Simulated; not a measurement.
KBiF6, one structure, two calculations

Cell: a computed structure from the Materials Project (it need not be an observed phase), taken as it stands.

Space group Ia-3 (No. 206); a = 10.2922 Å.

| site | Wyckoff | site symmetry | x | y | z |
| --- | --- | --- | --- | --- | --- |
| K | 8b | .-3. | 0.2500 | 0.2500 | 0.2500 |
| Bi | 8a | .-3. | 0.0000 | 0.0000 | 0.0000 |
| F | 48e | 1 | 0.1500 | 0.9404 | 0.1119 |

One atom of each set is listed; the run and its k-mesh use a cell of 32 atoms with edges of 8.91, 8.91, 8.91 Å.

First run. Computed with an electronic-structure code: DFT, PBE, plane waves and PAW, scalar-relativistic, 420 eV cutoff, Γ-centred 4×4×4 k-points, Fermi–Dirac smearing 0.02 eV.

```csv
site,V_zz (10²¹ V/m²),η
K,2.40,0.00
Bi,-3.94,0.00
F,18.17,0.04
```

Second run. The same atoms and settings, except that the functional is r2SCAN and the cutoff is 500 eV.

Q: Given the first result, estimate the second.

A: 

```csv
site,V_zz,η,change of V_zz
K,2.63,0.00,+0.23
Bi,-4.09,0.00,-0.15
F,18.22,0.03,+0.05
```

The largest change of V_zz is on K, from 2.40 to 2.63. In per cent, |V_zz| changes by +10 on K, +4 on Bi, 0 on F (all sites that start above 0.5).

Spin–orbit coupling is left out, which by the program's warning shifts gradients at and beside heavy atoms such as Bi by some per cent, and by up to a factor of two.
For the second run: The largest force is 0.4 eV/Å, so the atoms aren't at the calculated equilibrium and relaxing them would move these values.

Run times: of two timed runs behind this (inputs of 32 atoms), the shorter took 66 s of wall time and the longer 2.1 min, on one thread of Arm Neoverse V2. Launch command: `dft run input.yaml --threads 1 --pin off --max-ram 3072MiB --backend cpu --events-out ev --progress --plain --runs-dir out`. The hosts were shared, and the program was a development build.
